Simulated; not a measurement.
A sound run on GaNi (Pm-3m), volume scaled by 1.1 (DFT, r2SCAN, PAW with the program's default frozen-core files, scalar-relativistic):

```yaml
crystal:
  lattice:
    - [2.9791604132, 0.0, 0.0]
    - [0.0, 2.9791604132, 0.0]
    - [0.0, 0.0, 2.9791604132]
  atoms:
    - { symbol: Ga, position: [0.0, 0.0, 0.0] }
    - { symbol: Ni, position: [0.5, 0.5, 0.5], spin: 1.5 }
magnetization:
  spin_polarized: true
kpoints:
  mp_grid: { grid: [11, 11, 11] }
scf:
  occupations: { method: fermi_dirac, width: 0.05 }
  lower_state_search: "off"
hamiltonian:
  xc: r2scan
  pseudopotentials: { kind: paw }
output:
  forces: true
  stress: true
  eigenvalues: true
  populations: true
```

It converged in 20 iterations. The moments died out: the run ends unmagnetised. Pressure -14.27 GPa.

The input is then changed, output keys apart:

```diff
+  convergence: { dr2_threshold: 1.0e-11 }
+  hubbard: { sites: [{ species: Ni, l: d, u_eff: 8.0 }], double_counting: fll }
```

Task: What does the program do with it?

Result: Self-consistency was reached. Free energy -9632.8046 eV against -9636.1594 eV (not comparable, since the functional, the files or the filling changed), cell moment 0.00 μB, pressure -14.62 GPa.
```
Ga: projections on atomic orbitals take those of the free atom [Ar] 3d10 4s2 4p1, of charge +0.00 (hamiltonian.pseudopotentials.projection_atoms); the dataset's partial waves leave at most 1.1e-6 of an orbital's norm unspanned inside its sphere
Ni: projections on atomic orbitals take those of the free atom [Ne] 3s2 3p6 3d8 4s2, of charge +0.00 (hamiltonian.pseudopotentials.projection_atoms); the dataset's partial waves leave at most 1.6e-6 of an orbital's norm unspanned inside its sphere
Engine: dft
Pseudopotentials: kind: paw
Pseudopotential: Ga, paw, valence charge 13, recommended cutoff 500 eV (meta_gga), Ga.paw
Pseudopotential: Ni, paw, valence charge 18, recommended cutoff 500 eV (meta_gga), Ni.paw
Functional definition: r2SCAN
  parameter k0 = 0.174
  parameter k1 = 0.065
  parameter a1 = 4.9479
  exchange = r2scan_x(k0 = k0, k1 = k1, a1 = a1)
  correlation = r2scan_c
Crystal: 2 atoms, lattice volume = 26.441 Å³
Basis set: ecut = 500 eV, 691 PW (Γ), exchange–correlation on 96×96×96 points (64 copies of the dense FFT grid, shifted against one another)
Bands: 21, of which v1, the nominal top of the filled ones, is band 16 counted from 1 (15 counted from 0)
Symmetry: 48 space group operations
Space group: Pm-3m (ITA 221), of the structure as read, at distance tolerance 3.0e-5 Å
Magnetic group: BNS 221.92 (UNI 1594), of the structure as read, at distance tolerance 3.0e-5 Å
k-points: 56 of 1331
Non-local potential: Ga, projectors of the file, l = 0: 2, l = 1: 2, l = 2: 3, l = 3: 1
[...]
--- Forces (eV/Å), atoms counted from 1 ---
  atom   1  Ga    -0.00000000     0.00000000    -0.00000000
  atom   2  Ni     0.00000000    -0.00000000    -0.00000000
  max |Σ_I F_I| component: 3.54e-29 eV/Å
--- Stress (GPa, compression-positive) ---
      -14.621150       0.000000       0.000000
        0.000000     -14.621150       0.000000
        0.000000       0.000000     -14.621150
  P = ⅓ Tr σ = -14.6212 GPa (-146.212 kbar)
--- Band table (eV; the first three rows and the last of 112) ---
  k-point 0 ↑: bands = ["-89.8428", "-48.8496", "-48.8496", "-48.8496", "-1.5219", "-1.5219", "-1.2446", "-1.2446", "-1.2446", "2.6956", "10.0410", "10.0410", "11.9327", "11.9327", "11.9327", "19.5753", "19.5753", "19.5753", "25.1172", "25.1172", "25.8309"]
  k-point 1 ↑: bands = ["-89.8427", "-48.8510", "-48.8495", "-48.8495", "-1.5183", "-1.5040", "-1.2506", "-1.2506", "-1.2432", "2.8455", "10.0587", "10.0605", "11.8596", "11.8596", "11.9340", "18.3458", "19.8128", "19.8128", "25.1561", "25.5454", "26.9907"]
  k-point 2 ↑: bands = ["-89.8425", "-48.8548", "-48.8492", "-48.8492", "-1.5085", "-1.4571", "-1.2664", "-1.2664", "-1.2393", "3.2947", "10.0578", "10.1068", "11.6752", "11.6752", "11.9373", "16.2118", "20.4906", "20.4906", "25.2724", "25.8029", "29.9936"]
  k-point 55 ↓: bands = ["-89.8400", "-48.8635", "-48.8635", "-48.8634", "-1.4371", "-1.4341", "-1.4341", "-1.1305", "-1.1305", "9.2701", "9.4853", "9.4853", "12.0008", "12.0008", "14.6876", "16.6377", "17.5445", "17.5445", "19.3323", "19.3323", "19.9317"]
Occupation matrices written to <dir>
--- Löwdin populations: 2 sites ---
  site symbol       q [e]    m [muB]
     0     Ga     13.2796    -0.0000
     1     Ni     17.5972    -0.0000
  spilling = 0.003975 (of n_electrons = 31.000000)
```

Time and hardware: of two timed runs behind this (inputs of 2 atoms), the shorter needed 19 s of wall time and the longer 21 s, on one thread of Arm Neoverse V2. Launch command: `dft run input.yaml --threads 1 --pin off --max-ram 3072MiB --backend cpu --events-out ev --progress --plain --runs-dir out`. The hosts were shared, so the times are rough. The program was a development build.
